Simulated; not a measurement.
All numbers below come from DFT PBE, scalar-relativistic, plane waves, PAW. Settings: cutoff 420 eV, Γ-centred meshes spaced at most about 0.3 Å⁻¹, and about 0.25 Å⁻¹ or finer for metals (2π included), Gaussian smearing. No spin polarisation.

Each guess is relaxed in cell and atoms at zero pressure, on a coarse mesh first where it starts far from rest and then on a converged one. The steps can't lower the symmetry of the start, but it can rise. Energies are static (0 K, no zero-point motion).

This guess for HfOs isn't its lowest structure:

```
Hf Os
1.0
     3.70659    0.00000    0.00000
    -1.85329    3.21000    0.00000
     0.00000    0.00000    6.65044
Hf Os
2 2
Direct
  0.00000 0.00000 0.17680
  0.00000 0.00000 0.82320
  0.33333 0.66667 0.50000
  0.66667 0.33333 0.50000
```

Q: What does it relax into?

A: P6/mmm at 19.8 Å³/atom → P6/mmm at 25.1 Å³/atom. Conventional cell: a = 4.246 Å, c = 6.430 Å. Hf is surrounded by 6 Os at 2.90 Å, 1 Hf at 3.09 Å and 1 Hf at 3.34 Å; around Os lie 3 Os at 2.45 Å and 6 Hf at 2.90 Å.

```
Hf Os
1.0
     4.24607    0.00000    0.00000
    -2.12304    3.67721    0.00000
     0.00000    0.00000    6.43025
Hf Os
2 2
Direct
  0.00000 0.00000 0.25952
  0.00000 0.00000 0.74048
  0.33333 0.66667 0.50000
  0.66667 0.33333 0.50000
```

Q: Compare it with the lowest HfOs structure at this level.

A: It lies 1.10 eV/atom above the lowest of the 6 forms computed, a structure that the Crystallography Open Database (COD) lists, of the caesium chloride type. Space group Pm-3m (No. 221), cubic, a = 3.261 Å. Hf is surrounded by 8 Os at 2.82 Å and 6 Hf at 3.26 Å; Os has 8 Hf at 2.82 Å and 6 Os at 3.26 Å. That form has 17.3 Å³/atom and no gap on its mesh, nor has the guess's end. Counting all near atoms (those within 1.25 times the shortest distance at each site; a plus sign parts nearer from farther groups), the guess's end has Hf 8, Os 3+6 and the lowest form has Hf 8+6, Os 8+6.

These runs have no spin–orbit coupling, which can matter for Hf and Os. Some types were kept out of the candidates beforehand, so the set may lack a known form.
